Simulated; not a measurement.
Below is a relaxed structure of HfN. The cell was found from a structure generator's guess, not taken from experiment.

Theory: DFT PBE, scalar-relativistic, plane waves, PAW. Cutoff 420 eV, Γ-centred mesh, Gaussian smearing, no spin polarisation.

```
Hf N
1.0
     3.10023    0.00000    0.00000
    -1.55012    2.68488    0.00000
     0.00000    0.00000    2.91093
Hf N
1 1
Direct
  0.00000 0.00000 0.00000
  0.66667 0.33333 0.50000
```

The zero of energy is the elements' standard structures at the same level (N₂ as a molecule); no fitted shifts are applied.

(1) What space group does it have?

(2) What is its formation energy per atom?

(3) Is it a metal?

(4) From what recipe could a structure generator have reached it?

## Answers

(1) P-6m2 (No. 187), the tungsten carbide type. Conventional cell: a = 3.100 Å, c = 2.911 Å. Hf has 6 N at 2.31 Å, 2 Hf at 2.91 Å and 6 Hf at 3.10 Å; around N lie 6 Hf at 2.31 Å.

(2) −1.28 eV/atom.

(3) Yes, bands cross the Fermi level on the 24×24×18 mesh.

(4) One such recipe: species swapped into a database cell of WC (P-6m2, No. 187). Other recipes can lead to the same cell.

The last run used a 24×24×18 mesh (in the run's order of axes) for its 2-atom cell and Gaussian smearing of 0.10 eV. These runs have no spin–orbit coupling, which can matter for Hf. The cell is a metal run without spin; a magnetic state may lie lower. Symmetry constrained the relaxation, so the result can be a saddle point. Another cell of HfN relaxed alike, in Fm-3m (a cell as deposited in COD), lies 0.38 eV/atom lower, so this cell isn't the stable form at this level.

Wall time of the runs with 2 atoms in the input, where recorded: PBE single point, 1.5 s; PBE cell relaxation (2 runs), 31 s to 4.9 min each. They ran on one thread of Arm Neoverse V1. Launch command: `dft run input.yaml --threads 1 --pin off --max-ram 2560MiB --backend cpu --events-out ev --progress --plain --runs-dir out`. The times give a sense of scale, and aren't a controlled comparison. The hosts were shared, and the program was a development build.
